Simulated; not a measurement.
The cell is COD entry 1522614, as deposited and not checked against the literature; nothing was relaxed. It is an old determination, and later ones may differ.

LiPb: DFT, PBE, all-electron LAPW, scalar-relativistic.

Command: `dft run input.yaml --threads 1 --pin off --max-ram 2048MiB --backend cpu --events-out ev --progress --plain --runs-dir out` The run took about 16 s on 1 thread of a shared machine.

```yaml
crystal:
  lattice:
    - [3.522, 0.0, 0.0]
    - [0.0, 3.522, 0.0]
    - [0.0, 0.0, 3.522]
  atoms:
    - { symbol: Li, position: [0.5, 0.5, 0.5] }
    - { symbol: Pb, position: [0.0, 0.0, 0.0] }
kpoints:
  mp_grid: { grid: [10, 10, 10] }
  band_path:
    path:
      - [0.0, 0.0, 0.0]
      - [0.0, 0.5, 0.0]
      - [0.5, 0.5, 0.0]
      - [0.0, 0.0, 0.0]
      - [0.5, 0.5, 0.5]
      - [0.0, 0.5, 0.0]
      - [0.5, 0.5, 0.5]
      - [0.5, 0.5, 0.0]
    npoints: 14
scf:
  occupations: { method: fermi_dirac, width: 0.03 }
hamiltonian:
  xc: pbe
  pseudopotentials: { kind: all_electron, lapw: { basis_error: 0.0005 } }
output:
  forces: true
  stress: true
  eigenvalues: true
  fatbands: true
  populations: true
  dos: { projected: true, de: 0.2, e_range: [-14, 8] }
```

Output:

```
Li: projections on atomic orbitals take those of the free atom 1s2 2s1, of charge +0.00 (hamiltonian.pseudopotentials.projection_atoms)
Pb: projections on atomic orbitals take those of the free atom 1s2 2s2 2p6 3s2 3p6 3d10 4s2 4p6 4d10 4f14 5s2 5p6 5d10 6s2 6p2, of charge +0.00 (hamiltonian.pseudopotentials.projection_atoms)
LAPW: plane waves up to 6.566 Å⁻¹, error target 5.0e-4 eV per atom; small_component_spin mean_spin; Li in spheres of 1.289 Å, 3 of its electrons in bands, Dirac shells []; Pb in spheres of 1.761 Å, 36 of its electrons in bands, Dirac shells []
Engine: dft
Pseudopotentials: kind: all_electron
Pseudopotential: Li, LAPW, valence charge 3, Koelling and Harmon's equation, gaussian nucleus
Pseudopotential: Pb, LAPW, valence charge 36, Koelling and Harmon's equation, gaussian nucleus
Functional definition: PBE
  parameter kappa = 0.804
  parameter beta = 0.06672455060314922
  exchange = pbe_x(kappa = kappa, mu = beta*pi^2/3)
  correlation = pbe_c(beta = beta)
Crystal: 2 atoms, lattice volume = 43.689 Å³
Basis set: ecut = 164.25144811724044 eV, 203 PW (Γ), exchange–correlation at level 2
Bands: 24, of which v1, the nominal top of the filled ones, is band 20 counted from 1 (19 counted from 0)
Symmetry: 48 space group operations
Space group: Pm-3m (ITA 221), of the structure as read, at distance tolerance 3.5e-5 Å
k-points: 56 of 1000
Non-local potential: Li, projectors of the file, none
Non-local potential: Pb, projectors of the file, none
Initial density: superposition of atomic densities (chi_scale 0.1, normalization cell, long waves kept (reshape's long-wave potential 0.00 eV rms))
Initial wavefunctions: plane waves of lowest kinetic energy (no species holds an atomic orbital)
Functional: x = pbe(κ = 0.804, μ = 0.2195149727645171), c = pbe(β = 0.06672455060314922)
iter 1 solved again at ethr=8.76e-6 eV; its pass at ethr=1.00e-1 eV (dr2=3.42e-3 eV) is discarded
SCF iter   1: F=—  HF=-568271.885150 eV  |F-HF|=—  |Δ(HF+E_count)|=         —  Δρ=3.31e-3  dr2=3.42e-3  ethr=8.76e-6  ⟨swp⟩=3.8  Hψ=9227  notcnv=0
preconditioner: auto → Kerker (q_TF=auto, 2.677 Å⁻¹)  [metal: Δε(μ)=0.038 eV  Ē_g=17.440 eV  σ=0.030 eV  W_gap=0.30  n_scr=18 (ndim 8)  ℏωp=21.8 eV  f_vac=0.000  D(μ)=0.62/eV (n_scr^D=0)]
SCF iter   2: F=—  HF=-568271.837781 eV  |F-HF|=—  |Δ(HF+E_count)|=   4.74e-2  Δρ=1.80e-3  dr2=1.50e-3  ethr=8.76e-6  ⟨swp⟩=3.0  Hψ=4337  notcnv=0
SCF iter   3: F=—  HF=-568271.835625 eV  |F-HF|=—  |Δ(HF+E_count)|=         —  Δρ=1.31e-3  dr2=9.58e-4  ethr=3.84e-6  ⟨swp⟩=2.0  Hψ=3897  notcnv=0
the basis was enlarged: its passes take 35.2 KiB over the memory plan, 1 of 1 planned eigensolver slots
SCF iter   4: F=—  HF=-568271.835576 eV  |F-HF|=—  |Δ(HF+E_count)|=   4.93e-5  Δρ=8.04e-4  dr2=4.83e-4  ethr=2.46e-6  ⟨swp⟩=2.0  Hψ=3897  notcnv=0
SCF iter   5: F=—  HF=-568271.835567 eV  |F-HF|=—  |Δ(HF+E_count)|=   8.58e-6  Δρ=3.64e-4  dr2=1.21e-4  ethr=1.24e-6  ⟨swp⟩=2.0  Hψ=3897  notcnv=0
iter 6 solved again at ethr=1.26e-8 eV; its pass at ethr=3.11e-7 eV (dr2=4.93e-6 eV) is discarded
SCF iter   6: F=—  HF=-568271.835545 eV  |F-HF|=—  |Δ(HF+E_count)|=   2.22e-5  Δρ=7.67e-5  dr2=4.94e-6  ethr=1.26e-8  ⟨swp⟩=2.0  Hψ=6618  notcnv=0
SCF iter   7: F=—  HF=-568271.835545 eV  |F-HF|=—  |Δ(HF+E_count)|=   2.91e-9  Δρ=3.51e-5  dr2=9.78e-7  ethr=1.26e-8  ⟨swp⟩=2.0  Hψ=3897  notcnv=0
SCF iter   8: F=-568271.835545 eV  HF=-568271.835545 eV  |F-HF|=7.92e-9  |Δ(HF+E_count)|=   1.05e-7  Δρ=7.69e-6  dr2=4.12e-8  ethr=2.51e-9  ⟨swp⟩=2.0  Hψ=3897  notcnv=0
SCF 1 converged in 8 iterations: F = -568271.835545 eV  dr2 = 4.12e-8
NSCF: frozen V_eff on 99 k-points
SCF converged after 8 iterations
Free energy (F): -568271.835545 eV
Harris-Foulkes:  -568271.835545 eV  (|F-HF|=7.92e-9)
Internal energy: -568271.833774 eV  (E = F + TS)
E sigma→0 (E₀):  -568271.834659 eV
Entropy (-TS):   -0.001772 eV (-0.886 meV/atom)
Fermi energy:    11.585025 eV
--- Per-component energies (eV) ---
  E_band       = -2394.345622
  E_kinetic    = 655174.570239
  E_xc         = -10632.297504
  E_electrostatic = -1212814.106509  (all electrons and nuclei)
  E_smearing   = -0.001772  (= −TS)
  E_closure    = 0.000000  (closes the sum)
  E_atoms      = -568265.827981  (free atoms, spherical and without spin; not in F)
  Σ components = -568271.835545   (vs F -568271.835545, Δ=0.00e0)
  Basis errors (estimates in eV, not in F): energy 8.3e-5 per atom: plane waves 5.9e-5 (4.4e-5 summed), levels above the bands 2.0e-93, relativity 2.8e-9, radial functions 2.4e-5, core shells 8.1e-10; eigenvalues (radial functions only) 2.7e-6; not estimated: angular momenta, meshes, grids; target (lapw.basis_error) 5.0e-4; muffin-tin radii Li 1.289 Å, Pb 1.761 Å
--- Forces (eV/Å), atoms counted from 1 ---
  atom   1  Li     0.00000000    -0.00000000    -0.00000000
  atom   2  Pb     0.00000000     0.00000000     0.00000000
  max |Σ_I F_I| component: 1.26e-30 eV/Å
--- Stress (GPa, compression-positive) ---
        1.364710       0.000000       0.000000
        0.000000       1.364710       0.000000
        0.000000       0.000000       1.364710
  P = ⅓ Tr σ = 1.3647 GPa (13.647 kbar)
--- Band table (eV; the first three rows and the last of 56) ---
  k-point 0: bands = ["-127.7891", "-116.8245", "-116.8228", "-116.8228", "-116.8228", "-116.8215", "-116.8215", "-116.8215", "-69.6181", "-69.6181", "-69.6181", "-35.0704", "-5.2884", "-5.2884", "-5.0333", "-5.0333", "-5.0333", "1.0622", "13.9118", "13.9118", "13.9118", "17.1685", "18.0999", "18.0999"]
  k-point 1: bands = ["-127.7891", "-116.8245", "-116.8228", "-116.8228", "-116.8228", "-116.8215", "-116.8215", "-116.8215", "-69.6182", "-69.6181", "-69.6181", "-35.0703", "-5.2869", "-5.2666", "-5.0410", "-5.0410", "-5.0326", "1.1630", "12.8219", "14.0513", "14.0513", "17.3632", "18.1850", "19.1949"]
  k-point 2: bands = ["-127.7891", "-116.8245", "-116.8228", "-116.8228", "-116.8228", "-116.8215", "-116.8215", "-116.8215", "-69.6186", "-69.6181", "-69.6181", "-35.0700", "-5.2831", "-5.2101", "-5.0613", "-5.0613", "-5.0308", "1.4569", "11.0126", "14.4589", "14.4589", "17.4547", "18.4402", "21.4173"]
  k-point 55: bands = ["-127.7891", "-116.8245", "-116.8228", "-116.8228", "-116.8228", "-116.8215", "-116.8215", "-116.8215", "-69.6194", "-69.6194", "-69.6194", "-35.0668", "-5.2095", "-5.2095", "-5.2095", "-4.9012", "-4.9012", "5.9452", "11.0252", "11.0252", "11.0252", "14.1169", "14.1169", "14.1169"]
--- Löwdin populations: 2 sites ---
  site symbol       q [e]
     0     Li      2.3310
     1     Pb     82.5942
  spilling = 0.000879 (of n_electrons = 85.000000)
```

populations.tsv:

```
# site	symbol	l	j	q
# orbitals = lowdin
# n_electrons = 85.000000
# spilling = 0.000879
# projection_atom_Li: 1s2 2s1
# projection_atom_Pb: 1s2 2s2 2p6 3s2 3p6 3d10 4s2 4p6 4d10 4f14 5s2 5p6 5d10 6s2 6p2
0	Li	0_1S	-	1.985983
0	Li	0_2S	-	0.345060
1	Pb	0_1S	-	2.000000
1	Pb	0_2S	-	1.999994
1	Pb	0_3S	-	1.999924
1	Pb	0_4S	-	1.999288
1	Pb	0_5S	-	1.991997
1	Pb	0_6S	-	1.759559
1	Pb	1_2P	-	6.000000
1	Pb	1_3P	-	5.999999
1	Pb	1_4P	-	5.999941
1	Pb	1_5P	-	5.995382
1	Pb	1_6P	-	2.858117
1	Pb	2_3D	-	10.000000
1	Pb	2_4D	-	9.999998
1	Pb	2_5D	-	9.990035
1	Pb	3_4F	-	13.999999
```
